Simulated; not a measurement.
**La vacancy in LaCI**

All numbers are calculated (PBEsol, no spin polarisation, no spin-orbit coupling; PAW set soft_2, 420 eV, k-mesh 3×3×2 shifted by half a step), not measured.

The relaxed host crystal (no gap at this level of theory):

```cif
data_structure
_symmetry_space_group_name_H-M 'P 1'
_symmetry_Int_Tables_number 1
_cell_length_a 4.2891
_cell_length_b 4.2891
_cell_length_c 10.8732
_cell_angle_alpha 93.161
_cell_angle_beta 93.161
_cell_angle_gamma 57.231
_cell_volume 167.86
loop_
_atom_site_label
_atom_site_type_symbol
_atom_site_fract_x
_atom_site_fract_y
_atom_site_fract_z
_atom_site_occupancy
C1 C 0.42463 0.42463 0.02784 1
C2 C 0.57537 0.57537 0.97216 1
I1 I 0.17536 0.17536 0.66432 1
I2 I 0.82464 0.82464 0.33568 1
La1 La 0.14199 0.14199 0.13684 1
La2 La 0.85801 0.85801 0.86316 1
```

Supercell of 24 atoms, rows of the matrix [[2,-2,0],[-2,0,0],[0,0,-1]] times the cell vectors; La vacancy at (0.142, 0.142, 0.137) in fractions of the cell above. Atoms are relaxed at the host's cell. The cell loses 1 of its 8 La, so this is a heavily defective crystal.

Distances from the empty La site (Å), by shell of the perfect crystal:

```csv
shell,perfect crystal,"relaxed, charge 0"
1 C,2.50,2.59
2 C,2.75,2.97
2 C,2.84,3.02
2 I,3.23,3.18
```

```csv
charge,gap of the cell on the mesh (eV)
0,0.00
```

Formation energy of the neutral defect: 4.47 eV, taking atoms from and to the elements' standard states (no corrections for gases), so it belongs to those chemical potentials alone.

Relaxed cell at charge 0:

```
LaCI V_La charge 0
1.0
     0.0000   -8.2168    0.0000
    -7.5304    4.1084    0.0055
     0.6750    0.0000  -10.8523
C I La
8 8 7
Direct
  0.7839 0.0677 0.9784
  0.2870 0.0739 0.9644
  0.7675 0.5816 0.9755
  0.3141 0.5816 0.9755
  0.7145 0.9291 0.0424
  0.2106 0.9212 0.0209
  0.6976 0.4401 0.0371
  0.2425 0.4401 0.0371
  0.9124 0.3248 0.3250
  0.4095 0.3190 0.3431
  0.9306 0.8254 0.3327
  0.3947 0.8254 0.3327
  0.5887 0.6775 0.6588
  0.0778 0.6557 0.6792
  0.5933 0.1732 0.6667
  0.0799 0.1732 0.6667
  0.4255 0.3509 0.8504
  0.9345 0.8640 0.8532
  0.4294 0.8640 0.8532
  0.5727 0.6454 0.1574
  0.0635 0.6270 0.1137
  0.5607 0.1407 0.1364
  0.0800 0.1407 0.1364
```

Caveats: small supercell, so energies and levels can be off by tenths of an eV; the atoms kept the symmetry of the start, so a distorted state could lie lower.

Wall times, where recorded: PBEsol single point (24 atoms), 16 s; PBEsol cell relaxation (6 atoms), 59 s; PBEsol relaxation (23 atoms), 2.6 min. They ran on 8 threads of Arm Neoverse V1. Launch command: `dft run input.yaml --threads 8 --pin off --max-ram 14336MiB --backend cpu --events-out ev --progress --plain --runs-dir out`. This isn't a like-for-like benchmark. The machines were shared, and the program was a development build.
